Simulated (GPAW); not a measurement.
Runs of GPAW 26.7.0 on Fe. Symmetry: Im-3m, No. 229, cubic system. Conventional cell: a = 2.886 Å, b = 2.886 Å, c = 2.886 Å, α = 90.00°, β = 90.00°, γ = 90.00°. Around Fe (site symmetry m-3m) lie 8 Fe at 2.50 Å. 

```tsv
task	level	potentials or basis	U	k mesh	cutoff (eV)	maxiter	band path	band points	exx fraction	convergence	mesh quality	gap on the mesh (eV)	pressure (GPa)	moment (μB)
band structure	PBEsol+U	PAW data sets generated in the run's folder for this functional, pw	Fe d U = 3 eV	13 × 13 × 13	600	150	GHNGPH,PN	60	-	-	not flagged	-	6.4	2.92
hybrid scf	r2SCAN50	GPAW PAW data sets (gpaw-data 1.2.1), pw	-	6 × 6 × 6	500	40	-	-	0.5	-	coarse	none	-	2.75
band structure	PBEsol+U	PAW data sets generated in the run's folder for this functional, pw	Fe d U = 1 eV	13 × 13 × 13	600	150	GHNGPH,PN	60	-	-	not flagged	-	(b)	(a)
band structure	PBEsol+U	PAW data sets generated in the run's folder for this functional, pw	Fe d U = 8 eV	13 × 13 × 13	600	150	GHNGPH,PN	60	-	-	not flagged	-	33.0	3.39
single point	r2SCAN	GPAW PAW data sets (gpaw-data 1.2.1), pw	-	10 × 10 × 10	500	120	-	-	-	default	not flagged	none	-2.0	2.72
band structure	PBEsol	PAW data sets generated in the run's folder for this functional, pw	-	13 × 13 × 13	600	150	GHNGPH,PN	60	-	-	not flagged	-	-16.0	2.26
band structure	PBEsol+U	PAW data sets generated in the run's folder for this functional, pw	Fe d U = 2 eV	13 × 13 × 13	600	150	GHNGPH,PN	60	-	-	not flagged	-	-2.7	2.69
band structure	PBEsol+U	PAW data sets generated in the run's folder for this functional, pw	Fe d U = 4 eV	13 × 13 × 13	600	150	GHNGPH,PN	60	-	-	not flagged	-	9.2	2.94
band structure	PBEsol+U	PAW data sets generated in the run's folder for this functional, pw	Fe d U = 6 eV	13 × 13 × 13	600	150	GHNGPH,PN	60	-	-	not flagged	-	18.9	3.10
```

Alike in all rows: spin collinear, ferromagnetic start; cell as given; smearing fermi-dirac 0.05 eV.

Fill in the values left out.

(a) 2.65; (b) -5.7.

Caveats: some runs use coarse meshes; the U is typed as a test and isn't derived for this compound (some runs); the PAW data sets were made with another functional, which shifts forces and pressure a little (some runs); the scaled meta-GGA exchange is a class typed in the script (some runs); the pressure on the cell as given is tens of GPa (some runs); the cutoff is short for stress and forces, so pressures can be off by a GPa or more (some runs).

A gap of «none» marks a metal or a gap under the smearing width.

Runs at the PBE level aren't shown here.

Run times: 8 timed runs behind this took 13 s to 47 min of wall time each (median 30 s), on one thread of AMD EPYC 9R45 (Zen 5) or Arm Neoverse V1. Of these: r2SCAN single point, 13 s; PBEsol+U band structure (5 runs), 29 to 31 s each; PBEsol band structure, 31 s. The times give a sense of scale, and aren't a controlled comparison. The hosts were shared with other jobs.
